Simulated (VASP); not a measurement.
Here is a VASP 6.6.1 calculation.

INCAR

```
PREC = Accurate
ENCUT = 520
EDIFF = 1E-6
ISMEAR = 0
SIGMA = 0.1
LREAL = F
LASPH = T
NELM = 100
ALGO = Fast
ISIF = 2
LWAVE = F
LCHARG = F
GGA = PE
NBANDS = 16
```

Contents of KPOINTS:

```
regular mesh
0
Gamma
  6 6 4
```

The input POSCAR:

```
MgSe
1.0
    4.2605353746      0.0000000000      0.0000000000
   -2.1302676873      3.6897318681      0.0000000000
    0.0000000000      0.0000000000      6.8203395101
Mg Se
2 2
Direct
    0.6666666667      0.3333333333      0.4970164498
    0.3333333333      0.6666666667      0.9970164498
    0.3333333333      0.6666666667      0.3779825502
    0.6666666667      0.3333333333      0.8779825502
```

Potentials or basis: VASP PAW PBE potentials, release 64 (Mg, Se).

The run is started by

```bash
$ cat potpaw_PBE.64/Mg/POTCAR potpaw_PBE.64/Se/POTCAR > POTCAR
$ mpirun -np 1 vasp_std > vasp.out
```

Predict the pressure.

0.2 GPa.

Estimate the largest force.

0.014 eV/Å.

Estimate the band gap on the k mesh.

2.54 eV, direct.

Forces in eV/Å, atoms in the order of the input:
```
Mg   0.000  0.000  0.014
Mg   0.000  0.000  0.014
Se   0.000  0.000 -0.014
Se   0.000  0.000 -0.014
```

Cost: the PBE single point behind this (4 atoms in its input) took 23 s of wall time on one MPI rank of Intel Xeon Platinum 8488C (Sapphire Rapids). The host was shared, so the time is rough.
